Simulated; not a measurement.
Sb on a P site in BP

Computed with DFT PBE, scalar-relativistic, plane waves, PAW. Run with 420 eV cutoff, 2×2×2 k-mesh, shifted by half a step, Gaussian smearing of 0.01 eV, collinear spin in charge +1, -1 alone.

Host crystal, relaxed:

```
CELL_PARAMETERS angstrom
0.00000 2.27410 2.27410
2.27410 0.00000 2.27410
2.27410 2.27410 0.00000
ATOMIC_POSITIONS crystal
B 0.00000 0.00000 0.00000
P 0.25000 0.25000 0.25000
```

Supercell of 32 atoms, rows in host cell vectors: 1 1 -3; 1 1 1; 1 -3 1. Atoms relax at the host's cell from a start displaced at random by 0.05 Å near the defect, so other minima may exist. The cell is small, so energies carry finite-size errors of tenths of an eV. The host's Kohn–Sham gap is 1.25 eV.

Spin-orbit coupling is left out, which matters for the bands and energies of heavy elements.

Defect: Sb on a P site, charge -1.

Command:

```bash
dft run input.yaml --threads 4 --pin off --max-ram 10240MiB --backend cpu --events-out ev --progress --plain --runs-dir out
```

The input:

```yaml
crystal:
  lattice:
    - [-4.5481927936, -4.5481927936, 4.5481927936]
    - [4.5481927936, 4.5481927936, 4.5481927936]
    - [-4.5481927936, 4.5481927936, -4.5481927936]
  atoms:
    - { symbol: B, position: [0.2726411772, 0.5227321289, 0.2757525636], spin: 0.2 }
    - { symbol: B, position: [0.4980159506, 0.5018794889, -6.13371e-05] }
    - { symbol: B, position: [0.2521316667, 0.7477582341, -7.58756e-05] }
    - { symbol: B, position: [0.7477741612, 0.4956334622, 0.7477444122] }
    - { symbol: B, position: [0.5018960621, 0.7516306653, 0.7540360108] }
    - { symbol: B, position: [0.2458935125, -0.0024903882, 0.7477460992] }
    - { symbol: B, position: [-4.6119e-05, 0.5018710369, 0.4980105352] }
    - { symbol: B, position: [0.7540361203, 0.7515974619, 0.5018353519] }
    - { symbol: B, position: [0.5018587684, 0.0037811211, 0.501835597] }
    - { symbol: B, position: [0.2521660386, 0.2497041219, 0.4980523446] }
    - { symbol: B, position: [-3.70561e-05, 0.747805694, 0.2521314744] }
    - { symbol: B, position: [0.7477806073, -0.0024689019, 0.2458238123] }
    - { symbol: B, position: [0.4980814535, 0.2497059531, 0.2521133365] }
    - { symbol: B, position: [0.0016148645, -0.0255969578, 0.0015436177], spin: 0.2 }
    - { symbol: B, position: [0.7264086871, 0.2511107244, -0.001297035], spin: 0.2 }
    - { symbol: B, position: [-0.002336222, 0.2474088814, 0.7225188498], spin: 0.2 }
    - { symbol: Sb, position: [0.0011592283, 0.2497324587, 0.0002845397], spin: 0.2 }
    - { symbol: P, position: [0.2514552534, 0.249691339, 0.74539495] }
    - { symbol: P, position: [-3.68405e-05, 0.5012059268, 0.7453810615] }
    - { symbol: P, position: [0.4999655336, 0.2497044691, 0.4999323227] }
    - { symbol: P, position: [0.2545097173, 0.5042415903, 0.5059469263] }
    - { symbol: P, position: [-3.6739e-05, 0.7496930899, 0.4999310109] }
    - { symbol: P, position: [0.7454150803, 0.2496850798, 0.2513818113] }
    - { symbol: P, position: [0.5059500349, 0.5042279541, 0.254453375] }
    - { symbol: P, position: [0.2545138741, 0.7557235766, 0.2544718848] }
    - { symbol: P, position: [-4.82432e-05, -0.0048490397, 0.2514383508] }
    - { symbol: P, position: [0.7454139907, 0.5011821031, -7.28102e-05] }
    - { symbol: P, position: [0.4999499112, 0.7496901177, -6.61026e-05] }
    - { symbol: P, position: [0.2514689302, -0.0048237092, -7.32428e-05] }
    - { symbol: P, position: [0.7484606618, 0.7436855163, 0.7484412098] }
    - { symbol: P, position: [0.4939709231, -0.0017865951, 0.7484607248] }
    - { symbol: P, position: [0.7484780569, -0.0017982625, 0.4939187695] }
  host:
    lattice:
      - [0.0, 2.2740963968, 2.2740963968]
      - [2.2740963968, 0.0, 2.2740963968]
      - [2.2740963968, 2.2740963968, 0.0]
    atoms:
      - { symbol: B, position: [0.0, 0.0, 0.0] }
      - { symbol: P, position: [0.25, 0.25, 0.25] }
total_charge: -1
basis:
  ecutwfc: 420
  xc_grid: 2
kpoints:
  mp_grid: { grid: [2, 2, 2], shift: [0.5, 0.5, 0.5] }
hamiltonian:
  xc: pbe
scf:
  occupations: { method: gaussian, width: 0.01 }
output:
  forces: true
  stress: false
  eigenvalues: true
  populations: true
  charged_corrections:
    defect_position: [0.0, 0.25, 0.0]
    epsilon: [[9.2563, 0.0, 0.0], [0.0, 9.2563, 0.0], [0.0, 0.0, 9.2563]]
  write_density: true
  write_potential: true
  elf: true
  volumetric_format: npy
magnetization:
  spin_polarized: true
relax:
  adjacent_minimum: "off"
  f_tol: 0.025
  max_steps: 45
```

From the output:

```
Warning: RAYON_NUM_THREADS=4 ignored (pool sized by the plan → 4); use --threads N
Crystal: 32 atoms, lattice volume = 376.337 Å³
Basis set: ecut = 420 eV, 7395 PW (Γ), exchange–correlation on 108×108×108 points (8 copies of the dense FFT grid, shifted against one another)
Bands: 102, of which v1, the nominal top of the filled ones, is band 70 counted from 1 (69 counted from 0)
Symmetry: 1 space group operations
Space group: P1 (ITA 1), of the structure as read, at distance tolerance 7.2e-5 Å
k-points: 4 of 8 (time reversal used)
relax step   1: F+E_penalty+E_count = -20314.34591067 eV  Δ(F+E_penalty+E_count) = +0.000e0 eV  max|allowed force component| = 5.453e-1 eV/Å  Δτ_max = 0.0000 Å
relax step   2: F+E_penalty+E_count = -20314.35923012 eV  Δ(F+E_penalty+E_count) = -1.332e-2 eV  max|allowed force component| = 1.742e-1 eV/Å  Δτ_max = 0.0201 Å
relax step   3: F+E_penalty+E_count = -20314.36302640 eV  Δ(F+E_penalty+E_count) = -3.796e-3 eV  max|allowed force component| = 7.352e-4 eV/Å  Δτ_max = 0.0070 Å
relax step   4: F+E_penalty+E_count = -20314.36302641 eV  Δ(F+E_penalty+E_count) = -4.922e-9 eV  max|allowed force component| = 7.509e-4 eV/Å  Δτ_max = 0.0000 Å
SCF converged after 3 iterations
Free energy (F): -20314.363026 eV
E sigma→0 (E₀):  -20314.362062 eV
Fermi energy:    10.927014 eV
```

The relaxation gained 0.02 eV in 4 steps. Time: 54 s on 4 threads of Arm Neoverse V2, on a shared host, peak memory 1.1 GiB.